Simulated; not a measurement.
# HfZn: what symmetry allows forces and stress to be

```
Hf Zn
1.0
     3.23200   -0.02155    0.03275
    -0.02155    3.23200   -0.03275
     0.03275   -0.03275    3.27867
Hf Zn
1 1
Cartesian
  1.5921 1.6184 1.6810
  0.0295 -0.0295 -0.0417
```

Theory: DFT PBE, scalar-relativistic, plane waves, PAW.

Plane waves to 420 eV, a k mesh through Γ of 12×12×12 on the computed 2-atom cell and Gaussian smearing (0.10 eV); no spin polarisation.

This distorted cell has space group Cm, with 2 operations.

Without a calculation: in which directions can each atom feel a force?

A force must be left unchanged by every operation that keeps its atom in place, so it lies in the space that those operations leave fixed. Atoms that the group maps onto each other feel forces of one size.
| atom | site symmetry | operations at the site | equivalent to atom | allowed force (Cartesian) |
| --- | --- | --- | --- | --- |
| Hf1 | m | 2 | 1 | in the plane normal to (0.71, 0.71, 0.00) |
| Zn2 | m | 2 | 2 | in the plane normal to (0.71, 0.71, 0.00) |

That leaves 4 independent force components of 6, tied by 2 conditions that the forces sum to zero, so 2 remain. A relaxation in this cell that keeps the symmetry moves the atoms in these directions alone.

And the stress tensor?

It must be invariant under the point group, which leaves 4 independent components: xx = yy. Further linear relations between components hold in this frame.

Do the computed values obey this?

Yes. Forces (eV/Å):
```
Hf1  0.352 -0.352 -0.518
Zn2 -0.352  0.352  0.518
```

Stress (GPa, compression positive, xx yy zz yz xz xy): 7.58 7.58 6.68 2.13 -2.13 0.74. The program imposes the same operations on density, forces and stress, so this confirms the analysis and is no independent test of the calculation.

Spin–orbit coupling is left out, which can shift energies with elements as heavy as these.

The PBE single point behind this (2 atoms in its input) took 40 s (wall time) on one thread (processor not recorded). The program was a development build.
